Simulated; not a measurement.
# Quadrupolar parameters in RbNaLi6Si2O8

The cell is a Materials Project structure (computed, not necessarily an observed phase).

Space group C2/m (No. 12); a = 15.8739, b = 6.3629, c = 7.8866 Å, β = 90.57°.

```
site  Wyckoff  site symmetry       x       y       z
  Rb       4i              m  0.7554  0.0000  0.5311
  Na       4g              2  0.5000  0.7519  0.0000
 Li5       4i              m  0.3595  0.0000  0.1340
 Li6       8j              1  0.5694  0.7541  0.6265
 Li7       8j              1  0.3130  0.2421  0.8663
Li11       4i              m  0.0668  0.0000  0.2826
Si17       4i              m  0.1460  0.0000  0.8596
Si19       4i              m  0.5707  0.0000  0.2917
 O21       8j              1  0.6952  0.2808  0.8045
 O22       8j              1  0.5992  0.2189  0.3906
 O24       4i              m  0.1304  0.0000  0.0673
 O26       4i              m  0.0530  0.0000  0.7611
 O27       4i              m  0.4678  0.0000  0.2559
 O28       4i              m  0.3835  0.0000  0.8969
```

One atom of each set is listed; the run and its k-mesh use a cell of 36 atoms with edges of 8.55, 8.55, 7.89 Å.

Level of theory: DFT, r2SCAN, plane waves and PAW, scalar-relativistic, 500 eV cutoff, Γ-centred 4×4×3 k-points, Fermi–Dirac smearing 0.02 eV.

Conventions: |V_zz| ≥ |V_yy| ≥ |V_xx|, η = (V_xx − V_yy)/V_zz, C_Q = eQV_zz/h.

⁸⁷Rb: I = 3/2, Q = 133.5 mb; ²³Na: I = 3/2, Q = 104.0 mb; Li-6: I = 1, Q = -0.8080 mb; 17O: I = 5/2, Q = -25.58 mb. Nuclear quadrupole moments: year-2017 set (Pyykkö).

(1) What field gradients does the calculation give at each kind of site?

## Answers

(1) 

```csv
site,atoms,first shell,V_zz (10²¹ V/m²),η,C_Q (MHz)
Rb,2,8 O at 2.97–3.10 Å; also 2 Rb at 3.22 Å,2.68,0.41,8.65
Na,2,8 O at 2.56–2.67 Å,-0.20,0.29,-0.509
Li5,2,4 O at 1.91–2.05 Å,-0.067,0.39,0.001
Li6,4,"4 O at 1.92–2.44 Å; also 1 O at 2.68 Å, 1 Li at 2.69 Å",0.32,0.39,-0.006
Li7,4,3 O at 1.92–1.94 Å; also 2 O at 2.48–2.61 Å,0.33,0.34,-0.006
Li11,2,4 O at 1.93–2.04 Å,-0.084,0.90,0.002
Si17,2,4 O at 1.66 Å,-0.89,0.64,–
Si19,2,4 O at 1.66 Å,-0.86,0.90,–
O21,4,"1 Si at 1.66 Å, 2 Li at 1.93–2.05 Å; also 2 Li at 2.44–2.61 Å, 2 Rb at 2.97–3.10 Å",4.54,0.16,-2.81
O22,4,"1 Si at 1.66 Å, 2 Li at 1.93–2.04 Å; also 2 Li at 2.48–2.68 Å, 2 Rb at 2.98–3.04 Å",4.65,0.17,-2.87
O24,2,"1 Si at 1.66 Å, 3 Li at 1.94–1.98 Å; also 2 Na at 2.67 Å",4.70,0.30,-2.90
O26,2,"1 Si at 1.66 Å, 3 Li at 1.93–1.95 Å; also 2 Na at 2.62 Å",4.42,0.38,-2.73
O27,2,"1 Si at 1.66 Å, 3 Li at 1.92–1.96 Å; also 2 Na at 2.62 Å",4.89,0.10,-3.02
O28,2,"1 Si at 1.66 Å, 3 Li at 1.91–1.92 Å; also 2 Na at 2.56 Å",4.66,0.15,-2.88
```

At O21, O22, O24, O26, O27 and O28 V_zz points along its shortest bond, to Si (within 6°) in each case. At Li7 V_zz stands upright on the plane through its three neighbours (within 3°).

Si has no stable isotope with a ground-state quadrupole moment in the table, so no C_Q is given.

The largest force is 0.5 eV/Å, so the atoms aren't at the calculated equilibrium and relaxing them would move these values. Without spin–orbit coupling (the program notes it for Rb) the gradients can shift by some per cent, and by up to a factor of two, as the program warns. With these PAW files V_zz is typically within 2 to 3 % of all-electron values, but misses above 10 % occur on Li.

Time and hardware: the run behind this (36 atoms in its input) took 3.6 min on one thread of Arm Neoverse V1. Command: `dft run input.yaml --threads 1 --pin off --max-ram 2560MiB --backend cpu --events-out ev --progress --plain --runs-dir out`. The host was shared, and the program was a development build.
